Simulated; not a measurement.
**La on a Ga site in GaAs**

Computed with a plane-wave PAW code (scalar-relativistic, PAW set soft_2): PBEsol, no spin polarisation, 420 eV cutoff, k-mesh 2×2×2 shifted by half a step.

The relaxed host crystal (Kohn–Sham gap 0.43 eV):

```
Ga As
1.0
     0.00000    2.82893    2.82893
     2.82893    0.00000    2.82893
     2.82893    2.82893    0.00000
Ga As
1 1
Direct
  0.00000 0.00000 0.00000
  0.25000 0.25000 0.25000
```

Supercell of 32 atoms, rows of the matrix [[-1,3,-1],[-1,-1,-1],[-1,-1,3]] times the cell vectors; La on a Ga site at (0.000, 0.000, 0.000) in fractions of the cell above. Atoms are relaxed at the host's cell.

Distances from the La atom (Å), by shell of the perfect crystal:

| shell | perfect crystal | relaxed, charge 0 |
| --- | --- | --- |
| 4 As | 2.45 | 2.81 |

| charge | gap of the cell on the mesh (eV) | carriers |
| --- | --- | --- |
| 0 | 1.67 | none in the bands |

On this mesh the host's own supercell has a gap of 2.03 eV.

Formation energy of the neutral defect: 0.42 eV, taking atoms from and to the elements' standard states (no corrections for gases), so it belongs to those chemical potentials alone.

Caveats: semilocal functionals make gaps too small, which shifts levels too; small supercell, so energies and levels can be off by tenths of an eV; the atoms kept the symmetry of the start, so a distorted state could lie lower.

Lanthanum pushes its four As neighbours outward, from 2.45 to 2.81 Å, because La³⁺ is much larger than the Ga it replaces. The surrounding lattice must absorb this misfit through bond compression and bending. The absence of carriers in the neutral cell fits isovalent substitution: La supplies three valence electrons, as Ga does, and so should be neither a simple donor nor a simple acceptor. The smaller gap on the mesh, 1.67 eV against 2.03 eV for the host supercell, shows that the band states are perturbed, probably by local strain and La 5d admixture, but doesn't by itself establish a defect level in the fundamental gap.

The modest formation energy of 0.42 eV probably reflects strong, polar La–As bonding offsetting much of the elastic cost. It shouldn't be read as ready solubility: La binds arsenic strongly in rock-salt LaAs, and equilibrium with that phase would lower the La chemical potential below that of the metal, making substitution costlier.

Time and hardware: 4 of the runs behind this (inputs of 2 to 32 atoms) took 1.9 to 63 s of wall time each, on 8 threads of Arm Neoverse V1. For example: PBEsol cell relaxation (2 atoms), 3.5 s; PBEsol single point (32 atoms), 16 s; PBEsol relaxation (32 atoms), 63 s. Launch command: `dft run input.yaml --threads 8 --pin off --max-ram 16384MiB --backend cpu --events-out ev --progress --plain --runs-dir out`. Each time covers all that its run computed. The machines were shared, and the program was a development build.
